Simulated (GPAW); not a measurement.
# TiSe2 (P-3m1) in GPAW: a series of runs, part 2 of 2

GPAW 26.7.0.

### Step 3. Band structure, SCAN, spin-orbit coupling, no magnetisation

The COD entry that gives the cell may itself be a prediction, so a difference from it is no test against experiment.

The input, run.py:

```python
import numpy as np
from ase.dft.bandgap import bandgap
from ase.io import read, write
from ase.units import GPa
from gpaw import GPAW, PW
from gpaw.spinorbit import soc_eigenstates

atoms = read('TiSe2.cif')

calc = GPAW(mode=PW(600),
            xc='MGGA_X_SCAN+MGGA_C_SCAN',
            kpts={'size': (6, 6, 3), 'gamma': True},
            occupations={'name': 'fermi-dirac', 'width': 0.05},
            nbands=24,
            convergence={'density': 1e-05, 'energy': 1e-05},
            maxiter=150,
            txt='gpaw.txt')
atoms.calc = calc
energy = atoms.get_potential_energy()
forces = atoms.get_forces()
stress = atoms.get_stress()
calc.write('gs.gpw')
write('result.traj', atoms)
print(f'Energy: {energy:.6f} eV')
print('Forces (eV/A):')
print(forces.round(4))
print('Stress (GPa):', (stress / GPa).round(3))
print('Fermi level:', round(calc.get_fermi_level(), 4), 'eV')
print(f'Gap: {bandgap(calc)[0]:.4f} eV, direct: {bandgap(calc, direct=True)[0]:.4f} eV')

path = atoms.cell.bandpath('GMKGALHA,LM,KH', npoints=100, eps=1e-4)
bs_calc = calc.fixed_density(kpts=path, symmetry='off', nbands=38,
                             convergence={'bands': 'CBM+6.0', 'eigenstates': 1e-6}, txt='bands.txt')
bs = bs_calc.band_structure()
bs.write('bs.json')
print(f'Gap on the path: {bandgap(bs_calc)[0]:.4f} eV')

soc = soc_eigenstates(bs_calc, theta=90, phi=0, ignore_xc_potential=True)
np.savetxt('soc_bands.dat', soc.eigenvalues(), fmt='%.4f')
mesh = soc_eigenstates('gs.gpw', theta=90, phi=0, ignore_xc_potential=True)
np.savetxt('soc_mesh.dat', mesh.eigenvalues(), fmt='%.4f')
print('Fermi level with spin-orbit coupling:', round(mesh.fermi_level, 4), 'eV')
```

The input, TiSe2.cif:

```cif
data_TiSe2
_cell_length_a 3.53600000
_cell_length_b 3.53600000
_cell_length_c 6.00400000
_cell_angle_alpha 90.00000000
_cell_angle_beta 90.00000000
_cell_angle_gamma 120.00000000
_space_group_name_H-M_alt 'P1'
_space_group_name_Hall 'P 1'
_space_group_IT_number 1
loop_
_space_group_symop_operation_xyz
'x,y,z'
loop_
_atom_site_label
_atom_site_type_symbol
_atom_site_symmetry_multiplicity
_atom_site_Wyckoff_symbol
_atom_site_fract_x
_atom_site_fract_y
_atom_site_fract_z
_atom_site_occupancy
Se1 Se 1 a 0.6666666667 0.3333333333 0.7448000000 1
Se2 Se 1 a 0.3333333333 0.6666666667 0.2552000000 1
Ti1 Ti 1 a 0.0000000000 0.0000000000 0.0000000000 1
```

Potentials or basis: GPAW PAW data sets (gpaw-data 1.2.1), pw.

Launch:

```sh
$ OMP_NUM_THREADS=1 python run.py
```

Results (log left out):

```yaml
Free_energy: -55.1843 eV
Pressure: 0.4 GPa
Largest_force: 0.133 eV/Å
Band_gap_along_the_path: none (metal or under the smearing width)
```

Forces on the atoms (eV/Å):
```
Se   0.000  0.000  0.133
Se   0.000  0.000 -0.133
Ti   0.000  0.000  0.000
```

Stress tensor (GPa, compression positive):
```
0.22 0.00 0.00
0.00 0.22 0.00
0.00 0.00 0.82
```

Levels at the corners of the path, in eV from the Fermi level:
```tsv
point	band 20	band 21	band 22	band 23	band 24	band 25	band 26	band 27	band 28	band 29
Γ	-0.20	0.30	0.30	0.45	0.45	0.47	0.47	0.51	0.51	0.74
M	-2.96	-2.57	-2.57	-1.63	-1.63	0.13	0.13	1.42	1.42	1.85
K	-2.87	-2.82	-2.82	-2.61	-2.61	1.20	1.20	1.67	1.67	1.71
Γ	-0.20	0.30	0.30	0.45	0.45	0.47	0.47	0.51	0.51	0.74
A	-2.49	-0.10	-0.10	0.23	0.23	0.46	0.46	0.49	0.49	1.33
L	-2.77	-1.51	-1.51	-1.17	-1.17	-0.11	-0.11	1.41	1.41	1.82
H	-3.39	-2.37	-2.37	-2.33	-2.33	1.20	1.20	1.33	1.33	1.37
A	-2.49	-0.10	-0.10	0.23	0.23	0.46	0.46	0.49	0.49	1.33
L	-2.77	-1.51	-1.51	-1.17	-1.17	-0.11	-0.11	1.41	1.41	1.82
M	-2.96	-2.57	-2.57	-1.63	-1.63	0.13	0.13	1.42	1.42	1.85
K	-2.87	-2.82	-2.82	-2.61	-2.61	1.20	1.20	1.67	1.67	1.71
H	-3.39	-2.37	-2.37	-2.33	-2.33	1.20	1.20	1.33	1.33	1.37
```

Caveat: spin-orbit coupling was added after a scalar SCF, so levels and gaps hold it while energy, forces, pressure and moments don't; this program's spin-orbit splittings come out too wide for heavy elements; the PAW data sets were made with another functional, which shifts forces and pressure a little.

### Step 4. Band structure, LDA

The input, run.py:

```python
from ase.dft.bandgap import bandgap
from ase.io import write
from ase.spacegroup import crystal
from ase.units import GPa
from gpaw import GPAW, PW

# Se 2d
# Ti 1a
atoms = crystal(['Se', 'Ti'],
                basis=[[0.6666666667, 0.3333333333, 0.7448],
                       [0.0, 0.0, 0.0]],
                spacegroup=164, setting=1,  # P-3m1
                cellpar=[3.536, 3.536, 6.004, 90.0, 90.0, 120.0],
                primitive_cell=True)

calc = GPAW(mode=PW(1600),
            xc='LDA',
            kpts={'size': (6, 6, 3), 'gamma': True},
            occupations={'name': 'fermi-dirac', 'width': 0.05},
            setups='hgh',
            nbands=-12,
            convergence={'density': 1e-05, 'energy': 1e-05},
            maxiter=150,
            txt='gpaw.txt')
atoms.calc = calc
energy = atoms.get_potential_energy()
forces = atoms.get_forces()
stress = atoms.get_stress()
calc.write('gs.gpw')
write('result.traj', atoms)
print(f'Energy: {energy:.6f} eV')
print('Forces (eV/A):')
print(forces.round(4))
print('Stress (GPa):', (stress / GPa).round(3))
print('Fermi level:', round(calc.get_fermi_level(), 4), 'eV')
print(f'Gap: {bandgap(calc)[0]:.4f} eV, direct: {bandgap(calc, direct=True)[0]:.4f} eV')

path = atoms.cell.bandpath('GMKGALHA,LM,KH', npoints=60, eps=1e-4)
bs_calc = calc.fixed_density(kpts=path, symmetry='off', nbands=-24,
                             convergence={'bands': 'CBM+6.0', 'eigenstates': 1e-6}, txt='bands.txt')
bs = bs_calc.band_structure()
bs.write('bs.json')
print(f'Gap on the path: {bandgap(bs_calc)[0]:.4f} eV')
```

Potentials or basis: HGH pseudopotentials, pw.

Launch:

```sh
$ OMP_NUM_THREADS=1 python run.py
```

The run converged. Its results:

```yaml
Free_energy: -617.4850 eV
Pressure: -5.0 GPa
Largest_force: 0.361 eV/Å
Band_gap_along_the_path: none (metal or under the smearing width)
```

Forces on the atoms (eV/Å):
```
Se   0.000  0.000  0.361
Se   0.000  0.000 -0.361
Ti   0.000  0.000  0.000
```

Stress tensor (GPa, compression positive):
```
-5.52  0.00  0.00
 0.00 -5.52  0.00
 0.00  0.00 -4.00
```

Levels at the corners of the path, in eV from the Fermi level:
```tsv
point	band 4	band 5	band 6	band 7	band 8	band 9	band 10	band 11	band 12	band 13
Γ	-2.49	-2.49	0.11	0.38	0.38	0.45	0.45	0.75	3.16	3.16
M	-3.94	-2.87	-2.85	-2.48	-1.51	0.07	1.44	1.90	2.95	3.48
K	-4.09	-4.09	-2.71	-2.71	-2.54	1.25	1.72	1.72	2.28	2.28
Γ	-2.49	-2.49	0.11	0.38	0.38	0.45	0.45	0.75	3.16	3.16
A	-2.73	-2.44	-2.44	0.16	0.16	0.44	0.44	1.31	3.49	3.49
L	-4.74	-2.85	-2.68	-1.33	-1.11	-0.15	1.43	1.85	2.91	3.67
H	-4.42	-3.95	-3.31	-2.25	-2.25	1.26	1.34	1.34	3.19	3.19
A	-2.73	-2.44	-2.44	0.16	0.16	0.44	0.44	1.31	3.49	3.49
L	-4.74	-2.85	-2.68	-1.33	-1.11	-0.15	1.43	1.85	2.91	3.67
M	-3.94	-2.87	-2.85	-2.48	-1.51	0.07	1.44	1.90	2.95	3.48
K	-4.09	-4.09	-2.71	-2.71	-2.54	1.25	1.72	1.72	2.28	2.28
H	-4.42	-3.95	-3.31	-2.25	-2.25	1.26	1.34	1.34	3.19	3.19
```

Caveat: HGH potentials are hard and often keep d shells in the core, so these values are rough.

### Step 5. Band structure, revPBE, spin-orbit coupling, no magnetisation

The input, run.py:

```python
import numpy as np
from ase.dft.bandgap import bandgap
from ase.io import read, write
from ase.units import GPa
from gpaw import GPAW, PW
from gpaw.spinorbit import soc_eigenstates

atoms = read('POSCAR')

calc = GPAW(mode=PW(600),
            xc='revPBE',
            kpts={'size': (6, 6, 3), 'gamma': True},
            occupations={'name': 'fermi-dirac', 'width': 0.05},
            nbands=24,
            convergence={'density': 1e-05, 'energy': 1e-05},
            maxiter=150,
            txt='gpaw.txt')
atoms.calc = calc
energy = atoms.get_potential_energy()
forces = atoms.get_forces()
stress = atoms.get_stress()
calc.write('gs.gpw')
write('result.traj', atoms)
print(f'Energy: {energy:.6f} eV')
print('Forces (eV/A):')
print(forces.round(4))
print('Stress (GPa):', (stress / GPa).round(3))
print('Fermi level:', round(calc.get_fermi_level(), 4), 'eV')
print(f'Gap: {bandgap(calc)[0]:.4f} eV, direct: {bandgap(calc, direct=True)[0]:.4f} eV')

path = atoms.cell.bandpath('GMKGALHA,LM,KH', npoints=60, eps=1e-4)
bs_calc = calc.fixed_density(kpts=path, symmetry='off', nbands=38,
                             convergence={'bands': 'CBM+6.0', 'eigenstates': 1e-6}, txt='bands.txt')
bs = bs_calc.band_structure()
bs.write('bs.json')
print(f'Gap on the path: {bandgap(bs_calc)[0]:.4f} eV')

soc = soc_eigenstates(bs_calc, theta=54.7, phi=45)
np.savetxt('soc_bands.dat', soc.eigenvalues(), fmt='%.4f')
mesh = soc_eigenstates('gs.gpw', theta=54.7, phi=45)
np.savetxt('soc_mesh.dat', mesh.eigenvalues(), fmt='%.4f')
print('Fermi level with spin-orbit coupling:', round(mesh.fermi_level, 4), 'eV')
```

The input, POSCAR:

```
TiSe2
1.0
    3.5360000000      0.0000000000      0.0000000000
   -1.7680000000      3.0622658278      0.0000000000
    0.0000000000      0.0000000000      6.0040000000
Se Ti
2 1
Direct
    0.6666666667      0.3333333333      0.7448000000
    0.3333333333      0.6666666667      0.2552000000
    0.0000000000      0.0000000000      0.0000000000
```

Potentials or basis: the program's PAW data sets (release 1.2.1) made for this functional, pw.

Launch:

```sh
$ OMP_NUM_THREADS=1 python run.py
```

Results (log left out):

- Free energy: -16.0032 eV
- Pressure: 3.2 GPa
- Largest force: 0.186 eV/Å
- Band gap along the path: none (metal or under the smearing width)

Forces in eV/Å, atoms in the order of the input:
```
Se   0.000  0.000 -0.186
Se   0.000  0.000  0.186
Ti   0.000  0.000  0.000
```

Stress tensor (GPa, compression positive):
```
2.61 0.00 0.00
0.00 2.61 0.00
0.00 0.00 4.49
```

Levels at the corners of the path, in eV from the Fermi level:
```csv
point,band 20,band 21,band 22,band 23,band 24,band 25,band 26,band 27,band 28,band 29
Γ,-0.04,0.46,0.46,0.46,0.46,0.47,0.47,0.61,0.61,0.67
M,-2.72,-2.30,-2.30,-1.40,-1.40,0.10,0.10,1.36,1.36,1.75
K,-2.62,-2.58,-2.58,-2.37,-2.37,1.11,1.11,1.61,1.61,1.66
Γ,-0.04,0.46,0.46,0.46,0.46,0.47,0.47,0.61,0.61,0.67
A,-2.21,0.06,0.06,0.39,0.39,0.45,0.45,0.45,0.45,1.23
L,-2.49,-1.30,-1.30,-0.95,-0.95,-0.15,-0.15,1.36,1.36,1.72
H,-3.13,-2.11,-2.11,-2.07,-2.07,1.12,1.12,1.25,1.25,1.30
A,-2.21,0.06,0.06,0.39,0.39,0.45,0.45,0.45,0.45,1.23
L,-2.49,-1.30,-1.30,-0.95,-0.95,-0.15,-0.15,1.36,1.36,1.72
M,-2.72,-2.30,-2.30,-1.40,-1.40,0.10,0.10,1.36,1.36,1.75
K,-2.62,-2.58,-2.58,-2.37,-2.37,1.11,1.11,1.61,1.61,1.66
H,-3.13,-2.11,-2.11,-2.07,-2.07,1.12,1.12,1.25,1.25,1.30
```

Caveat: spin-orbit coupling was added after a scalar SCF, so levels and gaps hold it while energy, forces, pressure and moments don't; this program's spin-orbit splittings come out too wide for heavy elements; this functional lacks dispersion, which binds the layers, so the pressure and a relaxed spacing across them are unreliable.

### Step 6. The runs side by side

```tsv
level	potentials or basis	band points	spin axis theta (degrees)	spin axis phi (degrees)	pressure (GPa)	largest force (eV/Å)
M06-L	GPAW PAW data sets (gpaw-data 1.2.1), pw	100	90	0	1.5	0.33
SCAN	GPAW PAW data sets (gpaw-data 1.2.1), pw	100	90	0	0.4	0.13
revPBE	the program's PAW data sets (release 1.2.1) made for this functional, pw	60	54.7	45	3.2	0.19
```

Alike in all rows: task band structure; spin SOC, no magnetisation; cell as given; k mesh 6 × 6 × 3; cutoff (eV) 600; smearing fermi-dirac 0.05 eV.

Caveats: spin-orbit coupling was added after a scalar SCF, so levels and gaps hold it while energy, forces, pressure and moments don't; this program's spin-orbit splittings come out too wide for heavy elements; the PAW data sets were made with another functional, which shifts forces and pressure a little (some runs); this functional lacks dispersion, which binds the layers, so the pressure and a relaxed spacing across them are unreliable (some runs).

Total energies depend on the potentials used, so only differences within one code and one set of settings carry meaning.
